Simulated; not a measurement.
# AlIr (Pm-3m): settings compared

The runs below take AlIr through projected density of states, with r2SCAN, HSE06.

Program: an electronic-structure code. These are calculated values, not measurements. Logs are shortened: lines on timing, memory, paths and dates and some standing lists are left out, and cuts for length are marked.

## (1) Starting point

The structure is cubic, space group Pm-3m (No. 221). Conventional cell: a = 2.995 Å, b = 2.995 Å, c = 2.995 Å, α = 90.00°, β = 90.00°, γ = 90.00°. Ir (site symmetry m-3m) has 8 Al at 2.59 Å as nearest neighbours. Around Al (site symmetry m-3m) lie 8 Ir at 2.59 Å.

The cell comes from a database or a generator and needn't be the stable form of this composition.

## (2) Projected density of states, r2SCAN

File input.yaml:

```yaml
crystal:
  lattice:
    - [2.99455485, 0.0, 0.0]
    - [0.0, 2.99455485, 0.0]
    - [0.0, 0.0, 2.99455485]
  atoms:
    - { symbol: Ir, position: [0.5, 0.5, 0.5] }
    - { symbol: Al, position: [0.0, 0.0, 0.0] }
hamiltonian:
  xc: r2scan
  pseudopotentials: { kind: paw }
kpoints:
  mp_grid: { grid: [5, 5, 5] }
scf:
  occupations: { method: fermi_dirac, width: 0.05 }
  n_extra_bands: 6
output:
  forces: true
  stress: true
  eigenvalues: true
  dos: { projected: true, de: 0.05, nscf_kmesh: { grid: [8, 8, 8] } }
  write_density: true
  write_potential: true
  elf: true
  volumetric_format: npy
```

Potentials or basis: built-in PAW.

Started as:

```console
$ dft run input.yaml --threads 2 --pin off --max-ram 5632MiB --backend cpu --events-out ev --progress --plain --runs-dir out
```

Standard output:

```text
Warning: RAYON_NUM_THREADS=2 ignored (pool sized by the plan → 2); use --threads N
scf.n_extra_bands = 6 over 10 filled bands (N_el = 20.0): the run solves 16 bands
Engine: dft, x86_64-unknown-linux-gnu
Pseudopotentials: kind: paw
Pseudopotential: Ir, paw, valence charge 17, recommended cutoff 500 eV (meta_gga), Ir.paw
Pseudopotential: Al, paw, valence charge 3, recommended cutoff 500 eV (meta_gga), Al.paw
Functional definition: r2SCAN
  parameter k0 = 0.174
  parameter k1 = 0.065
  parameter a1 = 4.9479
  exchange = r2scan_x(k0 = k0, k1 = k1, a1 = a1)
  correlation = r2scan_c
Crystal: 2 atoms, lattice volume = 26.853 Å³
Basis set: ecut = 500 eV, 691 PW (Γ), exchange–correlation on 96×96×96 points (64 copies of the dense FFT grid, shifted against one another)
Bands: 16, of which v1, the nominal top of the filled ones, is band 10 counted from 1 (9 counted from 0)
Symmetry: 48 space group operations
Space group: Pm-3m (ITA 221), of the structure as read, at distance tolerance 3.0e-5 Å
k-points: 10 of 125
Non-local potential: Ir, projectors of the file, l = 0: 3, l = 1: 2, l = 2: 2, l = 3: 1
Non-local potential: Al, projectors of the file, l = 0: 2, l = 1: 2, l = 2: 1
PAW form: soft (Blöchl's): semilocal exchange-correlation on the pseudo side does not see the compensation charge
PAW frozen core: Ir, regenerated for the run's functional (the file was generated under x = pbe(κ = 0.804, μ = 0.2195149727645171), c = pbe(β = 0.06672455060314922))
PAW frozen core: Al, regenerated for the run's functional (the file was generated under x = pbe(κ = 0.804, μ = 0.2195149727645171), c = pbe(β = 0.06672455060314922))
PAW one-centre angular grid: Ir, 590 points (default); XC on 160 Gauss nodes
PAW one-centre angular grid: Al, 302 points (default); XC on 160 Gauss nodes
Initial density: superposition of atomic densities (neutral atoms: chi_scale 0, normalization atom), corrected by the library's trained network
Initial wavefunctions: pseudopotential atomic-orbital guess
Functional: x = r2scan, c = r2scan; τ floored in thin density (d = 2e-4 eV/Å³)
SCF iter   1: F=—  HF=-12491.275222 eV  |F-HF|=—  |Δ(HF+E_count)|=         —  Δρ=1.17e-2  dr2=4.97e-2  dr2_τ=6.76e-2  ethr=1.77e-3  ⟨swp⟩=5.7  Hψ=781  notcnv=0  defer=2
preconditioner: auto → none  [insulator: Δε(μ)=1.128 eV  Ē_g=12.592 eV  σ=0.050 eV  W_gap=1.00  n_scr=6 (ndim 8)  ℏωp=24.8 eV  f_vac=0.000  D(μ)=0.00/eV (n_scr^D=0)  ε∞_Penn≈4.9]
SCF iter   2: F=—  HF=-12491.308729 eV  |F-HF|=—  |Δ(HF+E_count)|=   3.35e-2  Δρ=9.04e-3  dr2=2.27e-2  dr2_τ=6.65e-3  ethr=2.49e-4  ⟨swp⟩=2.4  Hψ=340  notcnv=0  defer=13
SCF iter   3: F=—  HF=-12491.303816 eV  |F-HF|=—  |Δ(HF+E_count)|=   4.91e-3  Δρ=3.40e-3  dr2=1.23e-3  dr2_τ=1.38e-4  ethr=1.14e-4  ⟨swp⟩=2.2  Hψ=240  notcnv=0  defer=13
SCF iter   4: F=—  HF=-12491.303831 eV  |F-HF|=—  |Δ(HF+E_count)|=   1.52e-5  Δρ=2.76e-4  dr2=2.17e-5  dr2_τ=2.95e-6  ethr=6.14e-6  ⟨swp⟩=3.0  Hψ=255  notcnv=0  defer=13
SCF iter   5: F=—  HF=-12491.303820 eV  |F-HF|=—  |Δ(HF+E_count)|=   1.14e-5  Δρ=1.09e-4  dr2=1.00e-6  dr2_τ=1.68e-7  ethr=1.09e-7  ⟨swp⟩=2.1  Hψ=201  notcnv=0  defer=13
SCF iter   6: F=-12491.303821 eV  HF=-12491.303821 eV  |F-HF|=1.02e-8  |Δ(HF+E_count)|=   7.89e-7  Δρ=9.71e-6  dr2=6.48e-9  dr2_τ=1.82e-9  ethr=5.00e-10  ⟨swp⟩=11.8  Hψ=1052  notcnv=0
SCF 1 converged in 6 iterations: F = -12491.303821 eV  dr2 = 6.48e-9
NSCF: frozen V_eff on 35 k-points
SCF converged after 6 iterations
Free energy (F): -12491.303821 eV
Harris-Foulkes:  -12491.303821 eV  (|F-HF|=1.02e-8)
Internal energy: -12491.303820 eV  (E = F + TS)
E sigma→0 (E₀):  -12491.303820 eV
Entropy (-TS):   -0.000001 eV (-0.000 meV/atom)
Fermi energy:    18.518946 eV
--- Per-component energies (eV) ---
  E_band       = -179.132949
  E_kinetic    = 652.467636
  E_local      = -1633.153164  (includes V_loc(G=0)·N_el)
  E_nonlocal   = 82.913013
  E_hartree    = 654.475166
  E_xc         = -294.838212
  E_vxc        = -369.292165  (∫ρ·V_xc dr)
  E_paw        = -9723.250221  (= ΣΔE_a)
  E_vpaw       = -243.728500  (= ΣTr[D̂ρ^β])
  E_aug_tail   = -0.000017  (compensation charges beyond the density's cutoff)
  E_vtau       = 22.709698  (kinetic-family band-sum trace: ∫τ·v_τ [+ j·A + Jᵃ·Aᵃ] dr)
  E_ewald      = -2229.541019
  E_core_change = -0.377002  (= ΣΔE_core)
  E_smearing   = -0.000001  (= −TS)
  E_closure    = 0.000000  (closes the sum)
  Σ components = -12491.303821   (vs F -12491.303821, Δ=0.00e0)
--- Forces (eV/Å), atoms counted from 1 ---
  atom   1  Ir     0.00000000     0.00000000     0.00000000
  atom   2  Al    -0.00000000     0.00000000    -0.00000000
  max |Σ_I F_I| component: 6.48e-29 eV/Å
--- Stress (GPa, compression-positive) ---
       -1.264987      -0.000000       0.000000
       -0.000000      -1.264987       0.000000
       -0.000000       0.000000      -1.264987
  P = ⅓ Tr σ = -1.2650 GPa (-12.650 kbar)
--- Band table (eV; the first three rows and the last of 10) ---
  k-point 0: bands = ["-75.9497", "-32.1897", "-32.1897", "-32.1897", "5.9700", "12.7805", "12.7805", "16.9019", "16.9019", "16.9019", "23.4271", "23.4271", "23.4271", "29.1804", "29.1804", "31.5541"]
  k-point 1: bands = ["-75.9474", "-32.2503", "-32.1847", "-32.1847", "6.8010", "12.9777", "13.0468", "16.0524", "16.0524", "16.9998", "20.8051", "24.8953", "24.8953", "27.4203", "30.3084", "34.8035"]
  k-point 2: bands = ["-75.9438", "-32.3473", "-32.1766", "-32.1766", "8.9298", "12.0232", "13.5377", "15.0434", "15.0434", "17.1639", "19.2164", "25.2716", "27.6126", "27.6126", "30.9678", "32.2499"]
  k-point 9: bands = ["-75.9321", "-32.3142", "-32.3133", "-32.3133", "11.4164", "12.0738", "12.0738", "17.3834", "17.3834", "17.9137", "21.5303", "22.0952", "22.0952", "26.3398", "27.4042", "27.4042"]
```

It took 0.58 s on 2 threads of AMD EPYC 9R45 (Zen 5), shared host; peak memory 0.41 GiB.

What came out:

```yaml
Free_energy: -12491.3038 eV
Pressure: -1.3 GPa
Band_gap_on_the_k_mesh: 1.24 eV, indirect (least direct gap 2.05 eV)
```

States per cell in windows of 1 eV (zero at the valence-band top; states under -8 eV left out):
```csv
from (eV),total,Ir 5d,Al 3p,Al 3s,Ir 6s
-8.0,0.86,0.35,0.20,0.23,0.06
-7.0,0.52,0.24,0.12,0.12,0.03
-6.0,1.52,0.87,0.40,0.11,0.11
-5.0,1.69,1.35,0.27,0.03,0.01
-4.0,1.39,1.09,0.25,0.01,0.02
-3.0,2.48,2.10,0.26,0.02,0.06
-2.0,2.05,1.74,0.21,0.01,0.03
-1.0,0.41,0.27,0.09,0.00,0.02
0.0,0.15,0.09,0.04,0.00,0.01
1.0,1.01,0.67,0.21,0.04,0.06
2.0,0.65,0.28,0.23,0.06,0.03
3.0,0.40,0.10,0.15,0.08,0.04
4.0,0.63,0.10,0.12,0.15,0.18
5.0,0.93,0.12,0.25,0.26,0.18
6.0,0.92,0.11,0.33,0.22,0.11
7.0,0.95,0.11,0.37,0.16,0.07
```

Caveat: odd divisions of the mesh miss points on the zone boundary, where band edges often lie, so the gap on the mesh can be too wide; spin-orbit coupling is left out, which moves the levels of the heavy elements; the PAW data sets come from PBE, with cores solved anew for the run's functional, which leaves a small shift of forces and pressure; the density of states is complete only up to the lowest level of the last band computed.

## (3) Projected density of states, HSE06

input.yaml: that of step 2 with these lines changed.

```diff
@@ -9,3 +9,3 @@
 hamiltonian:
-  xc: r2scan
+  xc: hse06
   pseudopotentials: { kind: paw }
@@ -20,3 +20,3 @@
   eigenvalues: true
-  dos: { projected: true, de: 0.05, nscf_kmesh: { grid: [8, 8, 8] } }
+  dos: { projected: true, de: 0.05 }
   write_density: true
```

Potentials or basis: built-in PAW.

Started as:

```console
$ dft run input.yaml --threads 2 --pin off --max-ram 5632MiB --backend cpu --events-out ev --progress --plain --runs-dir out
```

Wall time 3.8 s (2 threads of AMD EPYC 9R45 (Zen 5), shared host); peak memory 0.73 GiB.

Results (log left out):

| Item | Value |
| --- | --- |
| Free energy | -12477.2186 eV |
| Pressure | -3.5 GPa |
| Band gap on the k mesh | 1.54 eV, indirect (least direct gap 2.93 eV) |

Levels at points of the mesh, in eV from the valence-band top:
| k point | band 6 | band 7 | band 8 | band 9 | band 10 | band 11 | band 12 | band 13 | band 14 | band 15 |
| --- | --- | --- | --- | --- | --- | --- | --- | --- | --- | --- |
| (0.00, 0.00, 0.00) | -5.65 | -5.65 | -1.49 | -1.49 | -1.49 | 5.85 | 5.85 | 5.85 | 11.87 | 11.87 |

States per cell in windows of 0.5 eV (zero at the valence-band top; states under -8 eV left out):
```
from (eV)  total  Ir 5d  Al 3p  Al 3s  Ir 6s
     -8.0   0.33   0.18   0.06   0.07   0.01
     -7.5   0.11   0.07   0.03   0.01   0.00
     -7.0   0.00   0.00   0.00   0.00   0.00
     -6.5   0.97   0.53   0.23   0.13   0.06
     -6.0   0.94   0.58   0.24   0.05   0.06
     -5.5   0.70   0.56   0.11   0.01   0.00
     -5.0   0.97   0.80   0.15   0.00   0.00
     -4.5   0.28   0.21   0.06   0.00   0.00
     -4.0   0.75   0.62   0.07   0.00   0.04
     -3.5   1.56   1.28   0.21   0.02   0.03
     -3.0   1.01   0.87   0.10   0.01   0.02
     -2.5   1.07   0.91   0.12   0.01   0.01
     -2.0   1.06   0.88   0.13   0.01   0.01
     -1.5   0.41   0.29   0.08   0.00   0.02
     -1.0   0.22   0.14   0.03   0.00   0.02
     -0.5   0.07   0.02   0.02   0.00   0.02
      0.0   0.00   0.00   0.00   0.00   0.00
      0.5   0.00   0.00   0.00   0.00   0.00
      1.0   0.00   0.00   0.00   0.00   0.00
      1.5   0.38   0.25   0.09   0.02   0.02
      2.0   0.68   0.40   0.20   0.03   0.03
      2.5   0.33   0.15   0.11   0.05   0.01
      3.0   0.25   0.08   0.09   0.07   0.01
      3.5   0.20   0.05   0.09   0.05   0.00
      4.0   0.13   0.03   0.06   0.01   0.00
      4.5   0.42   0.08   0.06   0.07   0.12
      5.0   0.36   0.06   0.07   0.09   0.09
      5.5   0.42   0.06   0.11   0.11   0.09
      6.0   0.47   0.06   0.14   0.13   0.09
      6.5   0.63   0.07   0.20   0.18   0.10
      7.0   0.60   0.07   0.20   0.15   0.06
      7.5   0.43   0.05   0.18   0.06   0.03
```

Caveat: odd divisions of the mesh miss points on the zone boundary, where band edges often lie, so the gap on the mesh can be too wide; spin-orbit coupling is left out, which moves the levels of the heavy elements; the PAW data sets come from PBE, with cores solved anew for the run's functional, which leaves a small shift of forces and pressure; the density of states is complete only up to the lowest level of the last band computed; the thresholds are loose for stress.
